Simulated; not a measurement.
# TaRu: moving Ta off its site

TaRu, Pm-3m, a = 3.187 Å (as given, not relaxed at this level: -7.6 GPa). The structure is a COD entry; whether it is the stable form wasn't checked. The program: r2SCAN, PAW, 500 eV, Γ-centred 16×16×16 mesh on 2 atoms, Gaussian smearing 0.15 eV; no spin polarisation.

```xyz
2
Lattice="3.1870 0.0000 0.0000 0.0000 3.1870 0.0000 0.0000 0.0000 3.1870" Properties=species:S:1:pos:R:3 pbc="T T T"
Ta    1.5935    1.5935    1.5935
Ru    0.0000    0.0000    0.0000
```

Atom 1 (Ta) moves by x along the unit vector (0.707, 0.707, 0.000), with its periodic images; all else is held. y is the free energy of the cell over the start, F the force along the path summed over the moved atoms. Symmetry makes y even in x.

```tsv
x (Å)	y (meV)	F (eV/Å)
-0.1000	19.59	0.40
-0.0500	4.81	0.19
0.0000	0.00	0.00
0.0250	?	?
0.0625	7.54	-0.24
0.0750	10.90	-0.29
0.0875	14.91	-0.35
```

Task: Fit y = c2 x² + c4 x⁴ to the energies of the other rows, give the force constant, and predict energy and force of the missing row.

Result: Least squares on the rows shown. y = 1911.3 x² + 4759.8 x⁴. The force constant is 2 c2 = 3.82 eV/Å², for the cell as given, at -7.6 GPa (for all images moving together, not for a lone atom). With two atoms in a cubic cell this is the optical mode at Γ (in a metal it hangs on mesh and smearing): ω = 521.5 √(2 c2/μ) = 127 cm⁻¹ for μ = 64.85 u. The force −dy/dx at the missing row is -0.10 eV/Å (computed -0.10). At x = 0.0250 the fit asked for gives 1.20 meV. The run gave 1.20 meV, the same to the digits shown.

Spin–orbit coupling is left out, which can shift energies with elements as heavy as these.

Time and hardware: 7 of the runs behind this (r2SCAN single point; inputs of 2 atoms) needed 6.6 to 95 s of wall time each (median 73 s), on one thread of Arm Neoverse V2 or Intel Xeon Platinum 8488C (Sapphire Rapids). Launch command: `dft run input.yaml --threads 1 --pin off --max-ram 2560MiB --backend cpu --events-out ev --progress --plain --runs-dir out`. The hosts were shared, so the times are rough. The program was a development build.
